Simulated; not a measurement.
Runs of the program on MnGaGe. It takes space group P4/nmm (No. 129, tetragonal). The conventional cell has a = 3.946 Å, b = 3.946 Å, c = 5.911 Å, α = 90.00°, β = 90.00°, γ = 90.00°. Around Ge (site symmetry 4mm) lie 5 Ga at 2.50 to 2.79 Å and 4 Mn at 2.58 Å. Ga (site symmetry 4mm) is surrounded by 5 Ge at 2.50 to 2.79 Å and 4 Mn at 2.64 Å. Mn (site symmetry -4m2) has 4 Ge at 2.58 Å and 4 Ga at 2.64 Å and 4 Mn at 2.79 Å as nearest neighbours. The cell is a database's computed one.

```tsv
level	gap on the mesh (eV)	pressure (GPa)	moment (μB)	relaxed volume (Å³/atom)
PBEsol	none	0.0	3.42	(c)
PBEsol+D3(BJ)-ATM	none	0.0	3.36	(a)
PBEsol+D4	none	0.0	3.37	14.13
PBEsol+D3(BJ)	none	0.0	3.35	(b)
```

Alike in all rows: task relaxation of cell and atoms; potentials or basis built-in PAW; spin collinear, ferromagnetic start; cell relaxed; k mesh 7 × 7 × 5; cutoff (eV) 420; smearing fermi-dirac 0.05 eV.

Task: Fill in the values left out.

Result: (a) 14.06; (b) 13.99; (c) 14.43.

Caveats: the plane-wave basis is chosen anew once the cell has moved, so the energies of steps on either side of that aren't comparable; the PAW data sets come from PBE, with cores solved anew for the run's functional, which leaves a small shift of forces and pressure; pairwise dispersion overbinds metals, which lowers pressure and volume (some runs).

A k mesh can miss the band edges, and the runs leave out spin-orbit coupling on Ga, Ge.

A gap of «none» marks a metal or a gap under the smearing width.

Timing: 4 timed runs behind this (inputs of 6 atoms) took 60 to 62 s of wall time each, on 2 threads of Intel Xeon Platinum 8488C (Sapphire Rapids). Among them: PBEsol+D4 cell relaxation, 61 s; PBEsol+D3(BJ) cell relaxation, 61 s; PBEsol cell relaxation, 62 s. The times give a sense of scale, and aren't a controlled comparison. The hosts were shared, and the program was a development build.
